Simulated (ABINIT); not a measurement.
Set up this calculation in ABINIT 10.8.3 (patched build), as the native input.

- Task: equation of state
- Functional: HCTH407
- Potentials or basis: JTH PAW PBE v2.0 sp
- Cutoff: 408 eV
- k mesh: 7 × 7 × 7
- Occupations: fermi-dirac, width 0.05 eV
- Spin: no spin polarisation
- Fine-grid cutoff: 816.342 eV
- Exchange and correlation inside the PAW spheres: full angular mesh (pawxcdev 0, this build's default; the released program takes 1)

The system is TePb.

```
Pb Te
1.0
     0.00000    3.23100    3.23100
     3.23100    0.00000    3.23100
     3.23100    3.23100    0.00000
Pb Te
1 1
Cartesian
  0.0000 0.0000 0.0000
  3.2310 3.2310 3.2310
```

The input as run:

run.abi

```
# Datasets: one volume each
ndtset 7
getwfk -1
scalecart1 3*0.9795861087
scalecart2 3*0.9864848297
scalecart3 3*0.9932883884
scalecart4 3*1.0000000000
scalecart5 3*1.0066227096
scalecart6 3*1.0131594038
scalecart7 3*1.0196128224

# Pseudopotentials
pp_dirpath "./"
pseudos "Pb.GGA_PBE-JTH_sp.xml, Te.GGA_PBE-JTH.xml"

# Structure
acell 3*1.0
rprim
     0.0000000000     6.1057051087     6.1057051087
     6.1057051087     0.0000000000     6.1057051087
     6.1057051087     6.1057051087     0.0000000000
ntypat 2
znucl 82 52
natom 2
typat 1 2
xred
     0.0000000000     0.0000000000     0.0000000000
     0.5000000000     0.5000000000     0.5000000000

# Plane-wave basis
ecut 408.170794 eV
pawecutdg 30.0

# k points
kptopt 1
ngkpt 7 7 7
nshiftk 1
shiftk 0.0 0.0 0.0

# Exchange and correlation
ixc 27

# Bands and occupations
nband 9
occopt 3
tsmear 0.05 eV

# SCF cycle
nstep 100
tolvrs 1.0e-9

# Output
iomode 3
prtwf 1
prtden 0
prteig 0
prtebands 0
enunit 2
```

Potentials or basis: JTH PAW PBE v2.0 sp.

Command:

```bash
$ abinit run.abi > log 2>&1
```

Results of the run:

```
Equilibrium volume : 37.48 Å³/atom (rough: see the caveat)
Bulk modulus       : 29 GPa (rough)
```

Caveat: pressures at fixed basis lie under the slope of the energies; the minimum lies near or beyond the end of the volumes run; the PAW data sets were made with another functional, which shifts forces and pressure a little; this set keeps more shells in the core, which shifts pressures and gaps.

It took 72 s on 1 thread of Arm Neoverse V2, on a shared host, peak memory 0.14 GiB.
